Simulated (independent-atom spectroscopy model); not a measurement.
Simulated ion backscattering from a thin film (Rutherford cross sections with L'Ecuyer screening, mean atomic weights, no energy loss or resonances); ideal resolution, and atoms about as light as the ion give no peak. Conditions: 2 MeV ⁴He ions, scattering angle 120°.

Q: Which composition gives this spectrum?

| energy (keV) | relative intensity |
| --- | --- |
| 927 | 2.7 |
| 1469 | 8.0 |
| 1860 | 100.0 |

In this model the signal per atom, relative to the largest, is 0.0134 for the peak at 927, 0.0804 for the peak at 1469, 1.00 for the peak at 1860.

A. K₂Ho₃O₂
B. K₂HoO
C. KHoO₂
D. K₂Ho₂O

A: C. Assignments: 927 O, 1469 K, 1860 Ho. Intensity over signal per atom gives O 2.7/0.0134 ≈ 200, K 8.0/0.0804 ≈ 100, Ho 100.0/1.00 ≈ 100, in the ratio 2 : 1 : 1.
